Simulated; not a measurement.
# LaSb: the effect of functional

Crystal: LaSb.

```
La Sb
1.0
     0.00000    3.24500    3.24500
     3.24500    0.00000    3.24500
     3.24500    3.24500    0.00000
La Sb
1 1
Direct
  0.00000 0.00000 0.00000
  0.50000 0.50000 0.50000
```

Alike in all runs:

- Program: an electronic-structure code
- Task: band structure
- Potentials or basis: all-electron LAPW, scalar-relativistic
- Basis error allowed: 0.001 eV/atom
- k mesh: 7 × 7 × 7
- Occupations: fermi-dirac, width 0.05 eV
- Spin: no spin polarisation

One run gave: pressure -2.3 GPa. Which functional did it use?
A. PBEsol
B. LDA
C. r2SCAN

B.

```tsv
functional	cutoff	pressure (GPa)
PBEsol	163 eV (chosen from the basis error)	-0.9
LDA	162 eV (chosen from the basis error)	-2.3
r2SCAN	163 eV (chosen from the basis error)	2.0
```

Timing: 3 timed runs behind this (inputs of 2 atoms) took 2.6 to 4.6 s of wall time each, on 2 threads of AMD EPYC 7R43 (Zen 3) or AMD EPYC 9R45 (Zen 5). The hosts were shared with other jobs. The program was a development build.
